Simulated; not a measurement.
# Structure relaxation of Mg₂Ge

The calculation used DFT PBE, scalar-relativistic, plane waves, PAW. Cutoff 420 eV, Γ-centred k mesh, Gaussian smearing, no spin polarisation in the final step.

This is the end of a relaxation of cell and atoms.

```
Mg Ge
1.0
     0.00000    3.21096    3.21096
     3.21096    0.00000    3.21096
     3.21096    3.21096    0.00000
Mg Ge
2 1
Direct
  0.25000 0.25000 0.25000
  0.75000 0.75000 0.75000
  0.00000 0.00000 0.00000
```

Energies over the elements count from the elements' standard structures at the same level, with no empirical corrections.

(1) What space group does it have?

(2) What is its formation energy per atom?

(3) Is it a metal?

## Answers

(1) Fm-3m (No. 225). Conventional cell: a = 6.422 Å. Mg has 4 Ge at 2.78 Å and 6 Mg at 3.21 Å; Ge has 8 Mg at 2.78 Å.

(2) -0.277 eV/atom.

(3) No, the gap on the 10×10×10 mesh is 0.17 eV.

The final run used a 10×10×10 mesh on its 3-atom cell and 0.01 eV smearing.

Cost: 2 runs of about 0.25 core-minutes in all, on Intel Xeon 6975P-C (Granite Rapids) (shared hosts).